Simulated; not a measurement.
HgPt: moving Pt off its site

HgPt, P4/mmm, a = 2.971 Å, c = 3.825 Å (as given, not relaxed at this level: 3.0 GPa). The structure is a COD entry; whether it is the stable form wasn't checked. The program: PBEsol, PAW, 420 eV, Γ-centred 16×16×12 mesh on 2 atoms, Gaussian smearing 0.15 eV; no spin polarisation.

```
Hg Pt
1.0
     2.97100    0.00000    0.00000
     0.00000    2.97100    0.00000
     0.00000    0.00000    3.82500
Hg Pt
1 1
Direct
  0.00000 0.00000 0.00000
  0.50000 0.50000 0.50000
```

Atom 2 (Pt) moves by x along the unit vector (0.707, -0.707, 0.000), with its periodic images; all else is held. y is the free energy of the cell over the start, F the force along the path summed over the moved atoms. Symmetry makes y even in x.

| x (Å) | y (meV) | F (eV/Å) |
| --- | --- | --- |
| -0.200 | ? | ? |
| -0.100 | 21.9 | 0.44 |
| 0.000 | 0.0 | 0.00 |
| 0.025 | 1.4 | -0.11 |
| 0.050 | 5.4 | -0.22 |
| 0.075 | 12.3 | -0.33 |
| 0.125 | 34.4 | -0.56 |
| 0.150 | 49.9 | -0.68 |
| 0.175 | 68.3 | -0.80 |

Q: Fit y = c2 x² + c4 x⁴ to the energies of the other rows, give the force constant, and predict energy and force of the missing row.

A: Least squares on the rows shown. y = 2173 x² + 1875 x⁴. The force constant is 2 c2 = 4.35 eV/Å², for the cell as given, at 3.0 GPa (for all images moving together, not for a lone atom). The force −dy/dx at the missing row is 0.93 eV/Å (computed 0.93). At x = -0.200 the fit asked for gives 89.9 meV. The run gave 89.9 meV, the same to the digits shown.

Spin–orbit coupling is left out, which can shift energies with elements as heavy as these.

Time and hardware: 9 of the runs behind this (PBEsol single point; inputs of 2 atoms) needed 23 to 71 s of wall time each (median 50 s), on one thread of Arm Neoverse N1. Launch command: `dft run input.yaml --threads 1 --pin off --max-ram 2560MiB --backend cpu --events-out ev --progress --plain --runs-dir out`. The hosts were shared, so the times are rough. The program was a development build.
